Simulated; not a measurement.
Calculated electric field gradients for Ta2O5

The cell is a computed structure from the Materials Project (it need not be an observed phase), its atoms then relaxed with PBE in this cell.

Space group Pbam (No. 55); a = 5.9983, b = 10.4070, c = 3.6819 Å.

```
site  Wyckoff  site symmetry       x       y       z
  Ta       4h            ..m  0.2087  0.8610  0.5000
  O5       4g            ..m  0.2824  0.8994  0.0000
  O9       4h            ..m  0.5195  0.7760  0.5000
 O13       2b          ..2/m  0.0000  0.0000  0.5000
```

One atom of each set is listed.

All values are calculated (DFT, PBE, plane waves and PAW (field gradients read without the response of the frozen cores, which leaves them typically 4 to 6 % off), scalar-relativistic, 420 eV cutoff, Γ-centred 4×3×7 k-points, Fermi–Dirac smearing 0.02 eV), not measured.

C_Q = eQV_zz/h, which is 24.18 MHz for Q = 1 b and V_zz = 10²¹ V/m²; η = (V_xx − V_yy)/V_zz. ν_Q = 3|C_Q|/[2I(2I − 1)].

¹⁸¹Ta: I = 7/2, Q = 3170 mb; O-17: I = 5/2, Q = -25.58 mb. Q values from Pyykkö, Mol. Phys. 116, 1328 (2018).

```csv
site,atoms,first shell,C_Q (MHz),η,ν_Q (MHz)
Ta,4,5 O at 1.82–2.06 Å,2356,0.52,168
O5,4,"2 Ta at 1.93 Å, angle 144°",-2.48,0.54,0.373
O9,4,"2 Ta at 1.82–2.06 Å, angle 154°",-2.10,0.78,0.316
O13,2,"2 Ta at 1.91 Å, angle 180°",-2.34,0.75,0.351
```

At Ta V_zz points along its shortest bond, to O (within 3°). At O5 V_zz runs parallel to the line that joins its two neighbours (within 1°).

Without spin–orbit coupling the gradients at and beside Ta can be off by some per cent, at some sites by more.

The relaxation (3 steps) took 57 s of wall time (56 s of CPU time) and 0.7 GiB at its peak, on 1 thread of Intel Xeon Platinum 8488C (Sapphire Rapids) (x86_64; 16 cores open to the job, memory cap 3.0 GiB, no GPU), a shared host with a load of 0.3 a core.
